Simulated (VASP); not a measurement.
## ZnCdSe2: single point with PBE

The system is ZnCdSe2.

```
CELL_PARAMETERS angstrom
2.11248 1.21964 6.91684
-2.11248 1.21964 6.91684
0.00000 -2.43928 6.91684
ATOMIC_POSITIONS crystal
Zn 0.49980 0.49980 0.49980
Cd 0.00083 0.00083 0.00083
Se 0.13035 0.13035 0.13035
Se 0.61902 0.61902 0.61902
```

The cell comes from a database or a generator and needn't be the stable form of this composition.

```json
{
  "Program": "VASP 6.6.1",
  "Task": "single point",
  "Functional": "PBE",
  "Potentials or basis": "VASP PAW PBE potentials, release 64 (Zn, Cd, Se)",
  "Cutoff": "520 eV",
  "k mesh": "6 × 6 × 6",
  "Occupations": "gaussian, width 0.1 eV",
  "Spin": "no spin polarisation",
  "Dipole correction": "no",
  "Further INCAR settings": "ALGO = Normal; EDIFF = 1e-06; NBANDS = 26"
}
```

| Quantity | Value |
| --- | --- |
| Pressure | 0.0 GPa |
| Largest force | 0.091 eV/Å |
| Band gap on the k mesh | 0.62 eV, direct |

Forces on the atoms (eV/Å):
```
Zn   0.000  0.000 -0.036
Cd   0.000  0.000  0.091
Se   0.000  0.000 -0.027
Se   0.000  0.000 -0.028
```

Stress tensor (GPa, compression positive):
```
-0.06  0.00  0.00
 0.00 -0.06  0.00
 0.00  0.00  0.04
```

Levels at points of the mesh, in eV from the valence-band top:
```
           k point  band 16  band 17  band 18  band 19  band 20  band 21
(0.00, 0.00, 0.00)    -0.12     0.00     0.00     0.62     2.38     5.72
(0.50, 0.00, 0.00)    -2.05    -1.59    -1.16     3.31     3.96     4.93
(0.50, 0.50, 0.00)    -1.89    -0.80    -0.72     2.27     3.11     3.50
(0.50, 0.50, 0.50)    -0.67    -0.25    -0.25     1.96     2.69     5.34
```

Run time: 2.7 min on 1 thread of AMD EPYC 9R45 (Zen 5) (shared host), peak memory 0.44 GiB.

Expect the measured gap to be larger: semilocal functionals such as PBE lack the derivative discontinuity.
